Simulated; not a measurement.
# Ti2CS: further runs on the relaxed cell

One table from this session's results is given with a row withheld; the runs are named, their logs left out.

Method: DFT PBE, scalar-relativistic, plane waves, PAW.

1 further run of the same task is left out (set aside as unsound or not needed).

## Starting point

It takes space group P6_3/mmc (No. 194, hexagonal). Conventional cell: a = 3.203 Å, b = 3.203 Å, c = 11.260 Å, α = 90.00°, β = 90.00°, γ = 120.00°. Ti (site symmetry 3m) is surrounded by 3 C at 2.16 Å and 3 S at 2.51 Å. C (site symmetry -3m) has 6 Ti at 2.16 Å as nearest neighbours. S (site symmetry -6m2) has 6 Ti at 2.51 Å as nearest neighbours.

As a file:

```cif
data_structure
_symmetry_space_group_name_H-M 'P 1'
_symmetry_Int_Tables_number 1
_cell_length_a 3.2031
_cell_length_b 3.2031
_cell_length_c 11.2603
_cell_angle_alpha 90.000
_cell_angle_beta 90.000
_cell_angle_gamma 120.000
_cell_volume 100.05
loop_
_atom_site_label
_atom_site_type_symbol
_atom_site_fract_x
_atom_site_fract_y
_atom_site_fract_z
_atom_site_occupancy
Ti1 Ti 0.33333 0.66667 0.09912 1
Ti2 Ti 0.66667 0.33333 0.59912 1
Ti3 Ti 0.33333 0.66667 0.40088 1
Ti4 Ti 0.66667 0.33333 0.90088 1
C1 C 0.00000 0.00000 0.00000 1
C2 C 0.00000 0.00000 0.50000 1
S1 S 0.66667 0.33333 0.25000 1
S2 S 0.33333 0.66667 0.75000 1
```

It is the result of an earlier relaxation at this level (volume 12.51 Å³/atom; gap on the mesh: none (metal)).

Set-up of the first run:

Input file input.yaml:

```yaml
crystal:
  lattice:
    - [3.203083721, 0.0, 0.0]
    - [-1.6015418605, 2.7739518728, 0.0]
    - [0.0, 0.0, 11.2603303273]
  atoms:
    - { symbol: Ti, position: [0.3333333333, 0.6666666667, 0.0991163576] }
    - { symbol: Ti, position: [0.6666666667, 0.3333333333, 0.5991163576] }
    - { symbol: Ti, position: [0.3333333333, 0.6666666667, 0.4008836424] }
    - { symbol: Ti, position: [0.6666666667, 0.3333333333, 0.9008836424] }
    - { symbol: C, position: [0.0, 0.0, 0.0] }
    - { symbol: C, position: [0.0, 0.0, 0.5] }
    - { symbol: S, position: [0.6666666667, 0.3333333333, 0.25] }
    - { symbol: S, position: [0.3333333333, 0.6666666667, 0.75] }
basis:
  ecutwfc: 420
kpoints:
  mp_grid: { grid: [12, 12, 4] }
hamiltonian:
  xc: pbesol
scf:
  occupations: { method: gaussian, width: 0.1 }
output:
  forces: true
  stress: true
  eigenvalues: true
  write_density: true
  write_potential: true
  elf: true
  volumetric_format: npy
relax:
  adjacent_minimum: "off"
  f_tol: 0.005
  max_steps: 50
  cell: { stress_tol: 0.05 }
```

Command:

```
dft run input.yaml --threads 2 --pin off --max-ram 5120MiB --backend cpu --events-out ev --progress --plain --runs-dir out
```

Steps of the session up to this table: Relaxing with PBEsol; Relaxing with PBE+D3(BJ); The cell under LDA; The cell under r2SCAN.

One of the session's tables, all rows but one given; the rest of the session is left out.

It belongs to the step «One structure, several functionals». 

```
functional  a (Å)  b (Å)   c (Å)  volume (Å³/atom)
       PBE  3.203  3.203  11.260             12.51
    PBEsol  3.166  3.166  11.144             12.09
PBE+D3(BJ)      ?      ?       ?                 ?
       LDA  3.141  3.141  11.054             11.80
    r2SCAN  3.203  3.203  11.223             12.46
```

Estimate the missing values for PBE+D3(BJ).

As computed: a (Å): 3.163; b (Å): 3.163; c (Å): 11.135; volume (Å³/atom): 12.06. In the column «a (Å)» it lies between LDA (3.141) and PBEsol (3.166).

Wall time of the runs with 8 atoms in the input, where recorded: PBE+D3(BJ) cell relaxation, 44 s; PBEsol cell relaxation, 45 s; LDA cell relaxation, 48 s; PBE cell relaxation, 51 s; r2SCAN cell relaxation, 60 s. They ran on 2 threads of Arm Neoverse V1 or Intel Xeon Platinum 8488C (Sapphire Rapids). Each time covers all that its run computed. The hosts were shared, so the times are rough. The program was a development build.
